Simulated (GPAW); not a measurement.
# RbCdF3 (Pm-3m) in GPAW: convergence with k mesh

Aim: find how far k mesh must go before the results for RbCdF3 settle, at PBE. This setting moves, with any that are tied to it; all else stays.

Everything below comes from runs of GPAW 26.7.0. Logs are shortened: lines on timing, memory, paths and dates and some standing lists are left out, and cuts for length are marked. The log counts tension as positive stress, the text compression.

## (1) The crystal as given

It takes space group Pm-3m (No. 221, cubic). Conventional cell: a = 4.425 Å, b = 4.425 Å, c = 4.425 Å, α = 90.00°, β = 90.00°, γ = 90.00°. Cd (site symmetry m-3m) is surrounded by 6 F at 2.21 Å. Rb (site symmetry m-3m) is surrounded by 12 F at 3.13 Å. F (site symmetry 4/mmm) has 2 Cd at 2.21 Å as nearest neighbours.

The cell comes from a database or a generator and needn't be the stable form of this composition.

## (2) With k mesh 2 × 2 × 2

Input file run.py:

```python
from ase.dft.bandgap import bandgap
from ase.io import read, write
from ase.units import GPa
from gpaw import GPAW, PW

atoms = read('RbCdF3.xyz')

calc = GPAW(mode=PW(800),
            xc='PBE',
            kpts={'size': (2, 2, 2), 'gamma': True},
            occupations={'name': 'fermi-dirac', 'width': 0.05},
            nbands=36,
            convergence={'density': 1e-05, 'energy': 1e-05},
            maxiter=100,
            txt='gpaw.txt')
atoms.calc = calc
energy = atoms.get_potential_energy()
forces = atoms.get_forces()
stress = atoms.get_stress()
calc.write('gs.gpw')
write('result.traj', atoms)
print(f'Energy: {energy:.6f} eV')
print('Forces (eV/A):')
print(forces.round(4))
print('Stress (GPa):', (stress / GPa).round(3))
print('Fermi level:', round(calc.get_fermi_level(), 4), 'eV')
print(f'Gap: {bandgap(calc)[0]:.4f} eV, direct: {bandgap(calc, direct=True)[0]:.4f} eV')
```

Input file RbCdF3.xyz:

```xyz
5
Lattice="4.4249807300 0.0000000000 0.0000000000 0.0000000000 4.4249807300 0.0000000000 0.0000000000 0.0000000000 4.4249807300" Properties=species:S:1:pos:R:3 pbc="T T T"
Cd     2.2124903650      2.2124903650      2.2124903650
Rb     0.0000000000      0.0000000000      0.0000000000
F      2.2124903650      2.2124903650      0.0000000000
F      2.2124903650      0.0000000000      2.2124903650
F      0.0000000000      2.2124903650      2.2124903650
```

Potentials or basis: GPAW PAW data sets (gpaw-data 1.2.1), pw.

The run is started by

```sh
> OMP_NUM_THREADS=1 python run.py
```

gpaw.txt:

```text
__  _  _
 | _ |_)|_||  |
 |__||  | ||/\| - 26.7.0

Input parameters:
  mode=PW(ecut=800.0),
  convergence={'density': 1e-05, 'energy': 1e-05},
  kpts=MonkhorstPack(size=(2, 2, 2), gamma=True),
  maxiter=100,
  nbands=36,
  occupations=Occupations(name='fermi-dirac', width=0.05),
  xc=XC(name='PBE')

Diagonalizing LCAO Hamiltonian
Converting LCAO to pw mode
    .----------.
   /|          |
  / |          |
 *  |          |
 |F |   Cd     |
 |  .----------.
 | /  F       /
 |/     F    /
 Rb---------*

Atoms  # Å, Bohr magnetons
|   | symbol |        x |        y |        z |    initial magnetic moments |
|---|--------|----------|----------|----------|-----------------------------|
| 0 |     Cd | 2.212490 | 2.212490 | 2.212490 | ( 0.0000,  0.0000,  0.0000) |
| 1 |     Rb | 0.000000 | 0.000000 | 0.000000 | ( 0.0000,  0.0000,  0.0000) |
| 2 |      F | 2.212490 | 2.212490 | 0.000000 | ( 0.0000,  0.0000,  0.0000) |
| 3 |      F | 2.212490 | 0.000000 | 2.212490 | ( 0.0000,  0.0000,  0.0000) |
| 4 |      F | 0.000000 | 2.212490 | 2.212490 | ( 0.0000,  0.0000,  0.0000) |

Unit cell  # Å
| periodic |        x |        y |        z |  lengths |    angles |
|----------|----------|----------|----------|----------|-----------|
|      yes | 4.424981 | 0.000000 | 0.000000 | 4.424981 | 90.000000 |
|      yes | 0.000000 | 4.424981 | 0.000000 | 4.424981 | 90.000000 |
|      yes | 0.000000 | 0.000000 | 4.424981 | 4.424981 | 90.000000 |

Number of symmetries: 48
Symmetry operations  # r_c * U_cc + t_c -> r_c
|    | kind |            matrix            |
|----|------|------------------------------|
|  0 |  E   |  1, 0, 0,  0, 1, 0,  0, 0, 1 |
|  1 |  σ   |  1, 0, 0,  0, 1, 0,  0, 0,-1 |
|  2 |  σ   |  1, 0, 0,  0, 0, 1,  0, 1, 0 |
|  3 |  C4  |  1, 0, 0,  0, 0, 1,  0,-1, 0 |
|  4 |  C4  |  1, 0, 0,  0, 0,-1,  0, 1, 0 |
|  5 |  σ   |  1, 0, 0,  0, 0,-1,  0,-1, 0 |
|  6 |  σ   |  1, 0, 0,  0,-1, 0,  0, 0, 1 |
|  7 |  C2  |  1, 0, 0,  0,-1, 0,  0, 0,-1 |
|  8 |  σ   |  0, 1, 0,  1, 0, 0,  0, 0, 1 |
|  9 |  C2  |  0, 1, 0,  1, 0, 0,  0, 0,-1 |
| 10 |  C3  |  0, 1, 0,  0, 0, 1,  1, 0, 0 |
| 11 |  S6  |  0, 1, 0,  0, 0, 1, -1, 0, 0 |
| 12 |  S6  |  0, 1, 0,  0, 0,-1,  1, 0, 0 |
| 13 |  C3  |  0, 1, 0,  0, 0,-1, -1, 0, 0 |
| 14 |  C4  |  0, 1, 0, -1, 0, 0,  0, 0, 1 |
| 15 |  S4  |  0, 1, 0, -1, 0, 0,  0, 0,-1 |
| 16 |  C3  |  0, 0, 1,  1, 0, 0,  0, 1, 0 |
| 17 |  S6  |  0, 0, 1,  1, 0, 0,  0,-1, 0 |
| 18 |  σ   |  0, 0, 1,  0, 1, 0,  1, 0, 0 |
| 19 |  C4  |  0, 0, 1,  0, 1, 0, -1, 0, 0 |
| 20 |  C2  |  0, 0, 1,  0,-1, 0,  1, 0, 0 |
| 21 |  S4  |  0, 0, 1,  0,-1, 0, -1, 0, 0 |
| 22 |  S6  |  0, 0, 1, -1, 0, 0,  0, 1, 0 |
| 23 |  C3  |  0, 0, 1, -1, 0, 0,  0,-1, 0 |
| 24 |  S6  |  0, 0,-1,  1, 0, 0,  0, 1, 0 |
| 25 |  C3  |  0, 0,-1,  1, 0, 0,  0,-1, 0 |
| 26 |  C4  |  0, 0,-1,  0, 1, 0,  1, 0, 0 |
| 27 |  σ   |  0, 0,-1,  0, 1, 0, -1, 0, 0 |
| 28 |  S4  |  0, 0,-1,  0,-1, 0,  1, 0, 0 |
| 29 |  C2  |  0, 0,-1,  0,-1, 0, -1, 0, 0 |
| 30 |  C3  |  0, 0,-1, -1, 0, 0,  0, 1, 0 |
| 31 |  S6  |  0, 0,-1, -1, 0, 0,  0,-1, 0 |
| 32 |  C4  |  0,-1, 0,  1, 0, 0,  0, 0, 1 |
| 33 |  S4  |  0,-1, 0,  1, 0, 0,  0, 0,-1 |
| 34 |  S6  |  0,-1, 0,  0, 0, 1,  1, 0, 0 |
| 35 |  C3  |  0,-1, 0,  0, 0, 1, -1, 0, 0 |
| 36 |  C3  |  0,-1, 0,  0, 0,-1,  1, 0, 0 |
| 37 |  S6  |  0,-1, 0,  0, 0,-1, -1, 0, 0 |
| 38 |  σ   |  0,-1, 0, -1, 0, 0,  0, 0, 1 |
| 39 |  C2  |  0,-1, 0, -1, 0, 0,  0, 0,-1 |
| 40 |  σ   | -1, 0, 0,  0, 1, 0,  0, 0, 1 |
| 41 |  C2  | -1, 0, 0,  0, 1, 0,  0, 0,-1 |
| 42 |  C2  | -1, 0, 0,  0, 0, 1,  0, 1, 0 |
| 43 |  S4  | -1, 0, 0,  0, 0, 1,  0,-1, 0 |
| 44 |  S4  | -1, 0, 0,  0, 0,-1,  0, 1, 0 |
| 45 |  C2  | -1, 0, 0,  0, 0,-1,  0,-1, 0 |
| 46 |  C2  | -1, 0, 0,  0,-1, 0,  0, 0, 1 |
| 47 |  i   | -1, 0, 0,  0,-1, 0,  0, 0,-1 |

BZ-sampling:
  Number of BZ points: 8
  Number of IBZ points: 4

  Monkhorst-Pack size: [2, 2, 2]
  Monkhorst-Pack shift: [0.25, 0.25, 0.25]

K-points  # in reciprocal-cell coordinates
|   |                                coordinates |     weight |
|---|--------------------------------------------|------------|
| 0 | (  0.00000000,   0.00000000,   0.00000000) | 0.12500000 |
| 1 | (  0.50000000,   0.00000000,   0.00000000) | 0.37500000 |
| 2 | (  0.50000000,   0.50000000,   0.00000000) | 0.37500000 |
| 3 | (  0.50000000,   0.50000000,   0.50000000) | 0.12500000 |

Plane wave coefficients: 4468
Cutoff: 800.0 eV

Spin-components: 1 (collinear spins)
Bands:           36
Projectors:      26
Spin-degeneracy: 2
Datatype:        complex128

Parallelization:
  kpt:    1
  domain: 1
  band:   1

Density:
  Valence electrons: 42.0
  Components: 1
  Grid points: [30 30 30]
  Charge: 0.0  # |e|

Potential:
  Grid points: [30 30 30]

species:
  Cd:
    name:    Cadmium
    Z:       48.0
    valence: 12
    core:    36
    charge:  0.0  # [|e|]
    compensation charges:
      type: gauss
      rc: 0.38  # [Å]
      lmax: 2
    cutoffs:
      filter: 2.12  # [Å]
      core: 2.62  # [Å]
    projectors
    | kind |    occ | energy [eV] | rcut [Å] |
    |------|--------|-------------|----------|
    |   5s |  2.000 |      -5.655 |    1.191 |
    |   5p |  0.000 |      -1.186 |    1.228 |
    |   4d | 10.000 |     -11.739 |    1.164 |
    |    s |        |      21.556 |    1.191 |
    |    p |        |      26.026 |    1.228 |
    |    d |        |      15.473 |    1.164 |

    Using partial waves for Cd as LCAO basis

  Rb:
    name:    Rubidium
    Z:       37.0
    valence: 9
    core:    28
    charge:  0.0  # [|e|]
    compensation charges:
      type: gauss
      rc: 0.38  # [Å]
      lmax: 2
    cutoffs:
      filter: 2.43  # [Å]
      core: 1.99  # [Å]
    projectors
    | kind |    occ | energy [eV] | rcut [Å] |
    |------|--------|-------------|----------|
    |   4s |  2.000 |     -31.879 |    1.376 |
    |   5s |  1.000 |      -2.231 |    1.376 |
    |   4p |  6.000 |     -15.966 |    1.270 |
    |    p |        |      11.245 |    1.270 |
    |    d |        |       0.000 |    1.217 |

    Using partial waves for Rb as LCAO basis

  F:
    name:    Fluorine
    Z:       9.0
    valence: 7
    core:    2
    charge:  0.0  # [|e|]
    compensation charges:
      type: gauss
      rc: 0.20  # [Å]
      lmax: 2
    cutoffs:
      filter: 1.14  # [Å]
      core: 0.74  # [Å]
    projectors
    | kind |    occ | energy [eV] | rcut [Å] |
    |------|--------|-------------|----------|
    |   2s |  2.000 |     -29.898 |    0.635 |
    |   2p |  5.000 |     -11.110 |    0.635 |
    |    s |        |      -2.687 |    0.635 |
    |    p |        |      16.102 |    0.635 |
    |    d |        |       0.000 |    0.635 |

    Using partial waves for F as LCAO basis

Reference energy: -241418.713115  # eV

eigensolver:
  PPCG
  Converge bands: occupied
  niter=2

density mixing:
  MSR1-Mixer
  Pratt-step length: 0.05
  Maximum mixing coefficient: 0.75
  Old densities: 10
  SVD Regularization: 0.005
  Good broyden scale: 1.0
  Trust region scale: 1.0
  Backstep threshold: 4.0
  History deletion threshold: 6.0
  Fourier metric: weight=20.0, sigma=0.015

occupation numbers:
  Fermi-Dirac:
    width: 0.0500  # eV

poisson solver:
  ecut: 6400.0  # eV

xc functional:
  name: PBE with 2 nearest neighbor stencil

convergence criteria:
- Maximum integral of absolute [dens]ity change: 1e-05 electrons / valence electron
- Maximum [total energy] change in last 3 cyles: 1e-05 eV / valence electron
- Maximum integral of absolute [eigenst]ate change: 4e-08 eV^2 / valence electron
maximum number of iterations: 100

SCF iterations
|iter     | |      energy | eigst |  dens |
|---------|-|-------------|-------|-------|
|iter:   1| |  -21.398249 | -0.35 |       |
|iter:   2| |  -20.894458 | -1.97 | -1.11 |
|iter:   3| |  -19.426683 | -0.67 | -1.16 |
|iter:   4| |  -19.398519 | -3.08 | -1.57 |
|iter:   5| |  -19.395383 | -3.23 | -1.85 |
|iter:   6| |  -19.395684 | -4.92 | -2.86 |
|iter:   7| |  -19.395762c| -5.91 | -3.24 |
|iter:   8| |  -19.395764c| -7.10 | -4.11 |
|iter:   9| |  -19.395764c| -7.81c| -4.91 |
|iter:  10| |  -19.395764c| -8.09c| -5.38c|

Converged in 10 steps
Energy contributions relative to reference atoms: (reference = -241418.713115)

Energy contributions:
  Kinetic:          49.666112
  Coulomb:         -44.729142
  Zero:              0.168986
  External:          0.000000
  Xc:              -24.501720
  Entropy:          -0.000000
  Spinorbit:         0.000000
  ----------------------------
  Free energy:     -19.395764
  Extrapolated:    -19.395764

dipole moment: (-30.162644, -30.162644, -30.162644)  # |e|*Ang

Fermi level: 2.588
Eigenvalues  # (at kpt = [0.000, 0.000, 0.000])
| band index |      eig [eV] | occ [0-2] |
|------------|---------------|-----------|
|          0 |       -22.520 |     2.000 |
|        ... |               |           |
|         13 |        -1.812 |     2.000 |
|         14 |        -1.812 |     2.000 |
|         15 |        -0.310 |     2.000 |
|         16 |        -0.310 |     2.000 |
|         17 |        -0.310 |     2.000 |
|         18 |        -0.184 |     2.000 |
[... 8 lines left out ...]
|         27 |        12.123 |     0.000 |
|         28 |        13.806 |     0.000 |
|        ... |               |           |
|         35 |        20.770 |     0.000 |

Gap: 3.154 eV
Transition (v -> c):
  (s=0, k=3, n=20, [0.50, 0.50, 0.50]) -> (s=0, k=0, n=21, [0.00, 0.00, 0.00])
Direct/indirect transitions are different
Direct gap: 4.742 eV
Transition at: (s=0, k=0, n=20, [0.00, 0.00, 0.00])

Forces  # eV/Ang
|        x |        y |        z |
|----------|----------|----------|
|  0.00000 |  0.00000 |  0.00000 |  # Cd   0
|  0.00000 |  0.00000 |  0.00000 |  # Rb   1
|  0.00000 | -0.00000 | -0.00000 |  # F    2
| -0.00000 |  0.00000 |  0.00000 |  # F    3
| -0.00000 | -0.00000 | -0.00000 |  # F    4

Stress tensor  # eV/Ang^3
|         x |         y |         z |
|-----------|-----------|-----------|
| -0.010393 |  0.000000 |  0.000000 |
|  0.000000 | -0.010393 |  0.000000 |
|  0.000000 |  0.000000 | -0.010393 |

# Writing to gs.gpw (mode='')
```

Wall time 16 s (1 thread of Arm Neoverse V1, shared host); peak memory 0.19 GiB.

What came out:

```yaml
Free_energy: -19.3958 eV
Pressure: 1.7 GPa
Band_gap_on_the_k_mesh: 3.15 eV, indirect (least direct gap 4.74 eV)
```

## (3) With k mesh 3 × 3 × 3

run.py: that of step 2 with these lines changed.

```diff
@@ -9,3 +9,3 @@
             xc='PBE',
-            kpts={'size': (2, 2, 2), 'gamma': True},
+            kpts={'size': (3, 3, 3), 'gamma': True},
             occupations={'name': 'fermi-dirac', 'width': 0.05},
```

RbCdF3.xyz is that of step 2.

Potentials or basis: GPAW PAW data sets (gpaw-data 1.2.1), pw.

The run is started by

```sh
> OMP_NUM_THREADS=1 python run.py
```

It took 16 s on 1 thread of Arm Neoverse V1, shared host; peak memory 0.19 GiB.

Results:

| Property | Result |
| --- | --- |
| Free energy | -19.3846 eV |
| Pressure | 1.6 GPa |
| Band gap on the k mesh | 3.71 eV, indirect (least direct gap 4.75 eV) |

## (4) With k mesh 4 × 4 × 4

run.py: that of step 3 with these lines changed.

```diff
@@ -9,3 +9,3 @@
             xc='PBE',
-            kpts={'size': (3, 3, 3), 'gamma': True},
+            kpts={'size': (4, 4, 4), 'gamma': True},
             occupations={'name': 'fermi-dirac', 'width': 0.05},
```

RbCdF3.xyz is that of step 3.

The run is started by

```sh
> OMP_NUM_THREADS=1 python run.py
```

Run time: 31 s. Hardware: 1 thread of Arm Neoverse V1, shared host; peak memory 0.21 GiB.

It converged, with:

| Quantity | Value |
| --- | --- |
| Free energy | -19.3854 eV |
| Pressure | 1.6 GPa |
| Band gap on the k mesh | 3.15 eV, indirect (least direct gap 4.75 eV) |

## (5) With k mesh 5 × 5 × 5

run.py: that of step 4 with these lines changed.

```diff
@@ -9,3 +9,3 @@
             xc='PBE',
-            kpts={'size': (4, 4, 4), 'gamma': True},
+            kpts={'size': (5, 5, 5), 'gamma': True},
             occupations={'name': 'fermi-dirac', 'width': 0.05},
```

RbCdF3.xyz is that of step 4.

The run is started by

```sh
> OMP_NUM_THREADS=1 python run.py
```

Run time: 32 s. Hardware: 1 thread of Arm Neoverse V1, shared host; peak memory 0.21 GiB.

It converged, with:

```yaml
Free_energy: -19.3849 eV
Pressure: 1.6 GPa
Band_gap_on_the_k_mesh: 3.37 eV, indirect (least direct gap 4.75 eV)
```

## (6) With k mesh 6 × 6 × 6

run.py: that of step 5 with these lines changed.

```diff
@@ -9,3 +9,3 @@
             xc='PBE',
-            kpts={'size': (5, 5, 5), 'gamma': True},
+            kpts={'size': (6, 6, 6), 'gamma': True},
             occupations={'name': 'fermi-dirac', 'width': 0.05},
```

RbCdF3.xyz is that of step 5.

Potentials or basis: GPAW PAW data sets (gpaw-data 1.2.1), pw.

The run is started by

```sh
> OMP_NUM_THREADS=1 python run.py
```

It took 60 s on 1 thread of Arm Neoverse V1, shared host; peak memory 0.25 GiB.

Results (log left out):

| Quantity | Value |
| --- | --- |
| Free energy | -19.3853 eV |
| Pressure | 1.6 GPa |
| Band gap on the k mesh | 3.15 eV, indirect (least direct gap 4.75 eV) |

## (7) With k mesh 7 × 7 × 7

run.py: that of step 6 with these lines changed.

```diff
@@ -9,3 +9,3 @@
             xc='PBE',
-            kpts={'size': (6, 6, 6), 'gamma': True},
+            kpts={'size': (7, 7, 7), 'gamma': True},
             occupations={'name': 'fermi-dirac', 'width': 0.05},
```

RbCdF3.xyz is that of step 6.

The run is started by

```sh
> OMP_NUM_THREADS=1 python run.py
```

Run time: 60 s. Hardware: 1 thread of Arm Neoverse V1, shared host; peak memory 0.25 GiB.

The run converged. Its results:

| Quantity | Value |
| --- | --- |
| Free energy | -19.3852 eV |
| Pressure | 1.6 GPa |
| Band gap on the k mesh | 3.27 eV, indirect (least direct gap 4.75 eV) |

## (8) With k mesh 8 × 8 × 8

run.py: that of step 7 with these lines changed.

```diff
@@ -9,3 +9,3 @@
             xc='PBE',
-            kpts={'size': (7, 7, 7), 'gamma': True},
+            kpts={'size': (8, 8, 8), 'gamma': True},
             occupations={'name': 'fermi-dirac', 'width': 0.05},
```

RbCdF3.xyz is that of step 7.

The run is started by

```sh
> OMP_NUM_THREADS=1 python run.py
```

Run time: 1.7 min. Hardware: 1 thread of Arm Neoverse V1, shared host; peak memory 0.3 GiB.

It converged, with:

```yaml
Free_energy: -19.3853 eV
Pressure: 1.6 GPa
Band_gap_on_the_k_mesh: 3.15 eV, indirect (least direct gap 4.75 eV)
```

## (9) Summary

| k mesh | energy less the tightest run, at zero smearing (meV/atom) | gap on the mesh (eV) | SCF cycles | CPU time (s) | peak memory (GiB) |
| --- | --- | --- | --- | --- | --- |
| 2 × 2 × 2 | -2.09 | 3.154 | 10 | 16 | 0.19 |
| 3 × 3 × 3 | 0.14 | 3.711 | 10 | 16 | 0.19 |
| 4 × 4 × 4 | -0.01 | 3.154 | 10 | 31 | 0.21 |
| 5 × 5 × 5 | 0.07 | 3.374 | 10 | 32 | 0.21 |
| 6 × 6 × 6 | 0.01 | 3.154 | 10 | 60 | 0.25 |
| 7 × 7 × 7 | 0.02 | 3.269 | 10 | 60 | 0.25 |
| 8 × 8 × 8 | 0.00 | 3.154 | 10 | 100 | 0.3 |

Against the tightest run, the energy stays within 1 meV/atom from 3 × 3 × 3 on. Not settled before the last step: the gap on the mesh (to 0.01 eV). Meshes of other sizes hit other points, so gaps and Fermi surfaces needn't settle smoothly. The tightest run that finished is the yardstick and may itself not be fully converged.
